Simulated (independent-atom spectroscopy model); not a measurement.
**Neutron scattering length density of TaTl₃S₄**

Material: TaTl₃S₄, density 6.789 g/cm³ (from a cell in the Crystallography Open Database). Calculated from tabulated bound coherent scattering lengths (real part) and cross sections, with absorption scaled as 1/v; nuclear scattering only.

Wavelength 4.75 Å.

| Item | Value |
| --- | --- |
| Scattering length density | 1.98 × 10⁻⁶ Å⁻² |
| Critical q | 0.00997 Å⁻¹ |
| Absorption coefficient | 0.387 cm⁻¹ |
| Incoherent coefficient | 0.00296 cm⁻¹ |
| N × coherent cross section (no crystal structure) | 0.173 cm⁻¹ |
| 1/e length, absorption and incoherent | 25.7 mm |
| X-ray scattering length density at Cu Kα (rₑNΣf₁, Henke) | 45.5 × 10⁻⁶ Å⁻² |
